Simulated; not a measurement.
Theory: DFT PBE, scalar-relativistic, plane waves, PAW.

Cutoff 420 eV; k points 8×8×8 on the computed 3-atom cell (Γ-centred); Gaussian smearing, width 0.02 eV; no spin polarisation.

Structure with the computed forces (eV/Å) in the last three columns:

```xyz
3
Lattice="0.0711 2.8638 2.9061 3.0357 -0.0414 3.0186 2.9356 2.8762 0.0587" Properties=species:S:1:pos:R:3:forces:R:3 pbc="T T T" pressure_GPa=-2.24
Li    1.5195    1.4378    1.4319   -0.0910   -0.0920    0.2170
Li    4.5680    4.2841    4.5434   -0.1310   -0.0490   -0.1380
S    -0.0451   -0.0232    0.0082    0.2220    0.1410   -0.0790
```

Stress tensor (GPa, compression positive):

```
-2.82  0.41 -1.54
 0.41 -1.61  0.25
-1.54  0.25 -2.30
```

The PBE single point behind this (3 atoms in its input) took 7 s (wall time) on one thread (processor not recorded). The program was a development build.
